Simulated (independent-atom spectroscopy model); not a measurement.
Simulated without chemical shifts from Dirac-Slater cross sections, dipole angular factors and TPP-2M paths; analyser transmission is flat. The TPP-2M gap parameter is set to 0, which shortens the paths if the solid is an insulator. Listed are full shells bound by more than 14 eV, with kinetic energy above 150 eV and area above 1 % of the strongest (a doublet is listed only if both partners pass the cuts on binding and kinetic energy, and then whole if its stronger partner passes 1 %); Auger lines and the 2s levels of N, O and F are left out, and shallow levels are bands in real solids. Conditions: photon energy 1486.7 eV, 54.7° between source and analyser; density 9.61 g/cm³.

Task: Every element of the compound shows at least one peak. Which elements are present, and in what ratio?

```
binding energy (eV)  relative intensity
               17.0                 3.1
               18.1                 5.1
               19.8                 1.5
               20.7                 3.6
               37.8                 1.6
               50.9                 7.9
               55.7                 4.1
               83.3                 4.2
               87.1                 3.7
              106.4                 1.6
              109.0                43.1
              136.9                38.3
              141.7                30.0
              147.0                 1.6
              206.5                17.7
              223.2                 8.5
              291.0                 6.9
              335.2                50.4
              340.5                34.7
              412.2                33.4
              434.3                22.4
              532.3                36.3
              559.9                17.8
              643.5                13.8
              671.6                12.1
              761.9                 4.1
              883.8               100.0
              891.8                 3.4
              902.4                67.7
             1187.0                27.3
             1274.0                10.1
```

In this model the signal per atom, relative to the largest, is 1.00 for the peak at 883.8, 0.765 for the peak at 136.9, 0.504 for the peak at 335.2.

Result: Ce₂Pd₂Pb. Assignments: 17.0 Ce 5p3/2, 18.1 Pb 5d5/2, 19.8 Ce 5p1/2, 20.7 Pb 5d3/2, 37.8 Ce 5s, 50.9 Pd 4p3/2, 55.7 Pd 4p1/2, 83.3 Pb 5p3/2, 87.1 Pd 4s, 106.4 Pb 5p1/2, 109.0 Ce 4d, 136.9 Pb 4f7/2, 141.7 Pb 4f5/2, 147.0 Pb 5s, 206.5 Ce 4p3/2, 223.2 Ce 4p1/2, 291.0 Ce 4s, 335.2 Pd 3d5/2, 340.5 Pd 3d3/2, 412.2 Pb 4d5/2, 434.3 Pb 4d3/2, 532.3 Pd 3p3/2, 559.9 Pd 3p1/2, 643.5 Pb 4p3/2, 671.6 Pd 3s, 761.9 Pb 4p1/2, 883.8 Ce 3d5/2, 891.8 Pb 4s, 902.4 Ce 3d3/2, 1187.0 Ce 3p3/2, 1274.0 Ce 3p1/2. Intensity over signal per atom gives Ce 100.0/1.00 ≈ 100, Pb 38.3/0.765 ≈ 50, Pd 50.4/0.504 ≈ 100, in the ratio 2 : 1 : 2.
